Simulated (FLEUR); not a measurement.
## YbPd in FLEUR: convergence with Kmax

Input of the first run (Kmax 2.6); the others differ in this setting and in those tied to it:

Contents of inp.xml:

```xml
<?xml version="1.0" encoding="UTF-8" standalone="no"?>
<fleurInput fleurInputVersion="0.39">
   <comment>
      YbPd                                                                                                
   </comment>
   <calculationSetup>
      <cutoffs Kmax="2.6" Gmax="16.5" GmaxXC="16.5" numbands="0"/>
      <scfLoop itmax="60" minDistance="0.00001" maxIterBroyd="15" imix="Anderson" alpha="0.05" precondParam="0.0" spinf="2.0" sdNocoIR="T"/>
      <coreElectrons ctail="T" frcor="F" kcrel="0" coretail_lmax="0"/>
      <xcFunctional name="pbe" relativisticCorrections="F"/>
      <magnetism jspins="2"/>
      <soc l_soc="F" theta="0.0" phi="0.0" spav="F"/>
      <expertModes spex="0" secvar="F"/>
      <geometryOptimization l_f="T" forcealpha="1.0" forcemix="BFGS" epsdisp="0.0005" epsforce="0.0002"/>
      <ldaU l_linMix="F" mixParam="0.05" spinf="1.0"/>
   </calculationSetup>
   <cell>
      <bzIntegration valenceElectrons="42.0" mode="hist" fermiSmearingEnergy="0.00183747">
         <kPointListSelection listName="default-1"/>
         <!-- k-points included here -->
         <xi:include xmlns:xi="http://www.w3.org/2001/XInclude" href="kpts.xml"> </xi:include>
      </bzIntegration>
      <!-- symmetry operations included here -->
      <xi:include xmlns:xi="http://www.w3.org/2001/XInclude" href="sym.xml"> </xi:include>
      <bulkLattice scale="1.0">
         <bravaisMatrix>
            <row-1>    6.5138859514961993     0.0000000000000000     0.0000000000000000</row-1>
            <row-2>    0.0000000000000000     6.5138859514961993     0.0000000000000000</row-2>
            <row-3>    0.0000000000000000     0.0000000000000000     6.5138859514961993</row-3>
         </bravaisMatrix>
      </bulkLattice>
   </cell>
   <atomSpecies>
      <species name="Ytterbium 1.001" element="Yb" atomicNumber="70">
         <mtSphere radius="2.59" gridPoints="863" logIncrement="0.015"/>
         <atomicCutoffs lmax="10" lnonsphr="8"/>
         <electronConfig flipSpins="F">
            <coreConfig>(1s1/2) (2s1/2) (2p1/2) (2p3/2) (3s1/2) (3p1/2) (3p3/2) (4s1/2) (3d3/2) (3d5/2) (4p1/2) (4p3/2) (4d3/2) (4d5/2)</coreConfig>
            <valenceConfig>(5s1/2) (5p1/2) (5p3/2) (6s1/2) (4f5/2) (4f7/2)</valenceConfig>
         </electronConfig>
         <energyParameters s="6" p="5" d="5" f="4"/>
         <lo type="SCLO" l="0" n="5" eDeriv="0"/>
         <lo type="HELO" l="1" n="6" eDeriv="0"/>
         <lo type="HELO" l="1" n="6" eDeriv="1"/>
         <lo type="SCLO" l="2" n="5" eDeriv="2"/>
         <lo type="SCLO" l="3" n="4" eDeriv="2"/>
      </species>
      <species name="Palladium (Pd)" element="Pd" atomicNumber="46">
         <mtSphere radius="2.59" gridPoints="863" logIncrement="0.015"/>
         <atomicCutoffs lmax="10" lnonsphr="8"/>
         <electronConfig flipSpins="F">
            <coreConfig>(1s1/2) (2s1/2) (2p1/2) (2p3/2) (3s1/2) (3p1/2) (3p3/2) (3d3/2) (3d5/2)</coreConfig>
            <valenceConfig>(4s1/2) (4p1/2) (4p3/2) (5s1/2) (4d3/2) (4d5/2)</valenceConfig>
            <stateOccupation state="(5s1/2)" spinUp="0.500000" spinDown="0.500000"/>
            <stateOccupation state="(4d3/2)" spinUp="1.800000" spinDown="1.800000"/>
            <stateOccupation state="(4d5/2)" spinUp="2.700000" spinDown="2.700000"/>
         </electronConfig>
         <energyParameters s="5" p="5" d="4" f="4"/>
         <lo type="SCLO" l="0" n="4" eDeriv="0"/>
         <lo type="SCLO" l="1" n="4" eDeriv="0"/>
         <lo type="SCLO" l="1" n="4" eDeriv="1"/>
         <lo type="SCLO" l="2" n="4" eDeriv="2"/>
         <lo type="SCLO" l="3" n="4" eDeriv="2"/>
      </species>
   </atomSpecies>
   <atomGroups>
      <atomGroup species="Ytterbium 1.001">
         <relPos label="                   1">1.000/2.000 1.000/2.000 1.000/2.000</relPos>
         <force calculate="T" relaxXYZ="TTT"/>
      </atomGroup>
      <atomGroup species="Palladium (Pd)">
         <relPos label="                   2">.0000000000 .0000000000 .0000000000</relPos>
         <force calculate="T" relaxXYZ="TTT"/>
      </atomGroup>
   </atomGroups>
   <output dos="F" band="F" slice="F">
      <checks vchk="F" cdinf="F"/>
      <bandDOS minEnergy="-.5*Htr" maxEnergy="0.5*Htr" sigma="0.015" storeEVData="T"/>
      <vacuumDOS vacdos="F" integ="F" star="F" nstars="0" locx1="0.0" locy1="0.0" locx2="0.0" locy2="0.0" nstm="0" tworkf="0.0"/>
      <unfoldingBand unfoldBand="F" supercellX="1" supercellY="1" supercellZ="1"/>
      <plotting iplot="0" polar="F">
         <plot TwoD="T" vec1="  1.0  0.0  0.0" vec2="  0.0  1.0  0.0" vec3="  0.0  0.0  1.0" zero="  0.0  0.0  0.0" file="plot"/>
      </plotting>
      <chargeDensitySlicing numkpt="0" minEigenval="0.0" maxEigenval="0.0" nnne="0" pallst="F"/>
      <specialOutput eonly="F"/>
      <moessbauerParams electricFieldGradient="T" isomerShift="T" coreHyperfine="T" valenceHyperfine="T"/>
      <magneticCircularDichroism mcd="F" energyLo="-10.0" energyUp="0.0"/>
   </output>
  <!-- We include the file relax.xml here to enable relaxations (see documentation) -->
  <xi:include xmlns:xi="http://www.w3.org/2001/XInclude" href="relax.xml"> <xi:fallback/> </xi:include>
</fleurInput>
```

The input crystal.txt:

```
YbPd
&input cartesian=F /
3.4470000000  0.0000000000  0.0000000000
0.0000000000  3.4470000000  0.0000000000
0.0000000000  0.0000000000  3.4470000000
1.8897261246
1.0 1.0 1.0

2
70 0.5000000000  0.5000000000  0.5000000000 : 1.001
46 0.0000000000  0.0000000000  0.0000000000

&kpt div1=6 div2=6 div3=6 gamma=T /
```

Potentials or basis: all-electron, FLAPW.

Run with:

```console
$ inpgen -f crystal.txt -profile fastHighL
$ # inp.xml edited to the form shown
$ fleur_MPI -warn_only
```

Hardware: 1 thread of Arm Neoverse N1, on a shared host.

```
Kmax  energy less the tightest run, at zero smearing (meV/atom)  SCF cycles  CPU time (s)  peak memory (GiB)
 2.6                                                    1161.45          30           160               0.08
   3                                                     302.84          26           150               0.08
 3.4                                                      70.88          29           190               0.08
 3.8                                                      15.03          29           220               0.08
 4.2                                                       3.07          28           260               0.09
 4.6                                                       0.56          28           320               0.09
   5                                                       0.00          28           440               0.09
 5.5                                      timed out after 600 s           -             -                  -
```

Against the tightest run, the energy stays within 1 meV/atom from 4.6 on. The tightest run that finished is the yardstick and may itself not be fully converged.

Caveat, for the tightest run too: spin-orbit coupling is left out, which moves the levels of the heavy elements; without U or exact exchange the f levels are misplaced, which can close gaps and shift moments and volumes. The state reached can hang on the start; a lower one may exist.
